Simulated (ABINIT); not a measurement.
Runs of ABINIT 10.8.3 (patched build) on TaC. The structure is cubic, space group Fm-3m (No. 225). The conventional cell has a = 4.446 Å, b = 4.446 Å, c = 4.446 Å, α = 90.00°, β = 90.00°, γ = 90.00°. Around Ta (site symmetry m-3m) lie 6 C at 2.22 Å. C (site symmetry m-3m) has 6 Ta at 2.22 Å as nearest neighbours. 

| potentials or basis | cutoff (eV) | fine-grid cutoff | gap on the mesh (eV) | pressure (GPa) |
| --- | --- | --- | --- | --- |
| unnamed-code NC r2SCAN | 1469 | - | none | (a) |
| unnamed-code PAW PBE default generated set, frozen core | 490 | 979.61 eV | none | (b) |
| SG15 NC PBE v1.2 | 1306 | - | none | -6.6 |
| JTH PAW PBE v2.0 | 626 | 1224.51 eV | none | 4.9 |
| PseudoDojo NC SR PBE v0.4.1 standard | 1333 | - | none | 2.8 |

Alike in all rows: task band structure; level r2SCAN; no spin polarisation; cell as given; k mesh 10 × 10 × 10; smearing fermi-dirac 0.05 eV.

Task: Fill in the values left out.

Result: (a) 4.4; (b) 3.2.

Caveats: spin-orbit coupling is left out, which moves the levels of the heavy elements; the PAW data sets were made with another functional, which shifts forces and pressure a little (some runs); the potentials were made for another functional, which shifts forces and pressure (some runs); the atomic spheres overlap (some runs); a meta-GGA on potentials with a model core is unreliable (some runs).

A k mesh can miss the band edges, and the runs leave out spin-orbit coupling on Ta.

A gap of «none» marks a metal or a gap under the smearing width.

The runs don't all hold the same shells in valence.

Time and hardware: 5 timed runs behind this (r2SCAN band structure; inputs of 2 atoms) took 47 s to 6.1 min of wall time each (median 2.5 min), on 4 MPI ranks of Arm Neoverse V1. Launch command: `mpirun --bind-to none -np 4 abinit run.abi > log 2>&1`. The hosts were shared with other jobs.
